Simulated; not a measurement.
BaMg2As2 (P-3m1) from a database of computed structures, relaxed with r2SCAN. It is trigonal, P-3m1 (No. 164); conventional cell a = 4.486 Å, c = 7.756 Å, 27.03 Å³ an atom. Ba has 6 As at 3.35 Å; Mg has 4 As at 2.70–2.71 Å; As has 4 Mg at 2.70–2.71 Å and 3 Ba at 3.35 Å.

```
Ba Mg As
1.0
     4.48583    0.00000    0.00000
    -2.24292    3.88485    0.00000
     0.00000    0.00000    7.75627
Ba Mg As
1 2 2
Direct
  0.00000 0.00000 0.00000
  0.66667 0.33333 0.37741
  0.33333 0.66667 0.62259
  0.66667 0.33333 0.72571
  0.33333 0.66667 0.27429
```

The questions ask for values computed with an electronic-structure code on this geometry. The values are computed, non-magnetic, and not measurements.

(1) Is there a gap with LDA, and of what kind?

(2) How does the gap change from LDA to PBE0 (6×6×2)?

(3) Estimate the gap with r2SCAN0 on 6×6×2.

(4) Order these levels by the gap that they give, smallest first.
A. HSE06
B. PBE
C. r2SCAN0
D. PBE0
E. DDH-PBE0
F. r2SCAN
G. LDA

(5) What are ε∞ and the Born charges with PBE?

(6) What do these levels agree on?

Results:

(1) LDA gives an indirect gap of 1.02 eV, from Γ to M; the least direct gap is 1.27 eV at Γ.

(2) The PBE0 gap is indirect, 2.30 eV (Γ to M), below the direct gap of 2.77 eV at Γ. The gap differs by +1.29 eV from LDA's.

(3) The r2SCAN0 gap is indirect, 2.53 eV (Γ to M), below the direct gap of 3.12 eV at Γ. The gap differs by +1.52 eV from LDA's.

(4) G (1.02 eV), B (1.09 eV), F (1.44 eV), E (1.61 eV), A (1.67 eV), D (2.30 eV), C (2.53 eV).

(5) The electronic dielectric tensor ε∞ is 9.13 along x and y, 9.37 along z. Born charges, averaged over directions: Ba +2.74, Mg +1.73, As -3.10 e.

(6) r2SCAN covers 61 % of the step from PBE to HSE06, while HSE06 needs about 18 times r2SCAN's rough cost (on a coarser mesh). Among these functionals the gap stays indirect.

Cost: 11 timed runs behind this (inputs of 5 atoms) took 1.7 s to 2 min of wall time each (median 12 s), on 4 threads of Intel Xeon Platinum 8488C (Sapphire Rapids). For example: LDA single point, 1.7 s; PBE band structure, 3.1 s; r2SCAN relaxation, 11 s; PBE relaxation, 12 s; HSE06 single point, 60 s; r2SCAN0 single point, 81 s. Launch command: `dft run input.yaml --threads 4 --pin off --max-ram 5529MiB --backend cpu --events-out ev --progress --plain --runs-dir out`. Each time covers all that its run computed. The hosts were shared with other jobs. The program was a development build.
